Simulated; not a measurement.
The following input was run with an electronic-structure code.

```yaml
crystal:
  lattice:
    - [3.7652601236, 0.0, 0.0]
    - [0.0, 3.7652601236, 0.0]
    - [0.0, 0.0, 5.1504756652]
  atoms:
    - { symbol: Al, position: [0.5, 0.5, 0.5] }
    - { symbol: Ga, position: [0.0, 0.0, 0.0] }
    - { symbol: P, position: [0.0, 0.5, 0.1855857002] }
    - { symbol: P, position: [0.5, 0.0, 0.8144142998] }
basis:
  ecutwfc: 420
kpoints:
  mp_grid: { grid: [8, 8, 6] }
hamiltonian:
  xc: pbe
scf:
  occupations: { method: gaussian, width: 0.02 }
output:
  forces: true
  stress: true
  eigenvalues: true
```

It can be run as
```bash
dft run input.yaml --threads 1 --pin off --backend cpu --events-out ev --progress --plain --runs-dir out  # memory cap (--max-ram) not shown
```

All numbers below come from DFT PBE, scalar-relativistic, plane waves, PAW.

Part of what the program printed, abridged (iterations and final results):

```
SCF iter   1: F=—  HF=-5831.545752 eV  |F-HF|=—  |Δ(HF+E_count)|=         —  Δρ=1.86e-3  dr2=7.06e-3  ethr=1.77e-3  ⟨swp⟩=7.9  Hψ=6651  notcnv=0
SCF iter   2: F=—  HF=-5831.544743 eV  |F-HF|=—  |Δ(HF+E_count)|=   1.01e-3  Δρ=1.03e-3  dr2=2.45e-3  ethr=2.72e-5  ⟨swp⟩=3.6  Hψ=2762  notcnv=0
SCF iter   3: F=—  HF=-5831.544120 eV  |F-HF|=—  |Δ(HF+E_count)|=   6.24e-4  Δρ=4.79e-4  dr2=8.79e-5  ethr=9.43e-6  ⟨swp⟩=2.1  Hψ=1610  notcnv=0
SCF iter   4: F=—  HF=-5831.544166 eV  |F-HF|=—  |Δ(HF+E_count)|=   4.67e-5  Δρ=9.84e-5  dr2=3.33e-6  ethr=3.38e-7  ⟨swp⟩=2.1  Hψ=1530  notcnv=0
SCF iter   5: F=—  HF=-5831.544171 eV  |F-HF|=—  |Δ(HF+E_count)|=   4.66e-6  Δρ=2.12e-5  dr2=1.55e-7  ethr=1.28e-8  ⟨swp⟩=2.0  Hψ=1558  notcnv=0
SCF iter   6: F=-5831.544171 eV  HF=-5831.544171 eV  |F-HF|=2.63e-8  |Δ(HF+E_count)|=   2.00e-7  Δρ=6.62e-6  dr2=2.89e-8  ethr=3.85e-10  ⟨swp⟩=7.0  Hψ=5218  notcnv=0
SCF 1 converged in 6 iterations: F = -5831.544171 eV  dr2 = 2.89e-8
SCF converged after 6 iterations
Free energy (F): -5831.544171 eV
Harris-Foulkes:  -5831.544171 eV  (|F-HF|=2.63e-8)
Internal energy: -5831.544171 eV  (E = F + TS)
E sigma→0 (E₀):  -5831.544171 eV
Fermi energy:    8.262880 eV
--- Per-component energies (eV) ---
  E_band       = -39.940035
  E_kinetic    = 289.211201
  E_local      = -2678.325594  (includes V_loc(G=0)·N_el)
  E_nonlocal   = 503.610607
  E_hartree    = 1242.502893
  E_xc         = -236.753972
  E_vxc        = -214.891843  (∫ρ·V_xc dr)
  E_paw        = -3592.236499  (= ΣΔE_a)
  E_vpaw       = -424.554154  (= ΣTr[D̂ρ^β])
  E_aug_tail   = -0.000111  (compensation charges beyond the density's cutoff)
  E_ewald      = -1359.552697
  E_smearing   =  0.000000  (= −TS)
--- Forces (eV/Å), atoms counted from 1 ---
  atom   1  Al     0.00000000     0.00000000     0.00000000
  atom   2  Ga     0.00000000     0.00000000     0.00000000
  atom   3  P      0.00000000     0.00000000     5.80708383
  atom   4  P      0.00000000     0.00000000    -5.80708383
--- Stress (GPa, compression-positive) ---
       24.298537       0.000000       0.000000
        0.000000      24.298537       0.000000
        0.000000       0.000000      12.758276
  P = ⅓ Tr σ = 20.4518 GPa (204.518 kbar)
--- Band table (eV; the first three rows and the last of 60) ---
  k-point 0: bands = ["-7.8946", "-7.5965", "-7.5936", "-7.5936", "-7.4471", "-5.8744", "-1.7723", "1.5119", "3.8863", "3.8863", "6.7969", "7.7292", "7.7292", "8.8036", "9.3694", "10.5545", "11.8115"]
  k-point 1: bands = ["-7.8959", "-7.5958", "-7.5938", "-7.5938", "-7.4471", "-5.8017", "-2.1199", "2.0215", "3.9462", "3.9462", "6.4888", "7.4827", "7.4827", "8.8766", "9.0549", "11.4388", "11.5498"]
  k-point 2: bands = ["-7.8985", "-7.5945", "-7.5942", "-7.5942", "-7.4471", "-5.6339", "-2.7006", "3.1169", "4.0811", "4.0811", "5.5669", "7.0393", "7.0393", "8.8985", "9.4000", "11.0809", "12.6741"]
  k-point 59: bands = ["-7.6895", "-7.6895", "-7.6452", "-7.5112", "-7.4670", "-2.4230", "-2.4230", "-0.8150", "2.9618", "3.2480", "3.8568", "3.8568", "3.8891", "12.1083", "12.1083", "12.8130", "13.5501"]
```

Self-consistency was reached.

Run time: the PBE single point behind this (4 atoms in its input) took 6.6 s on one thread (processor not recorded). The program was a development build.
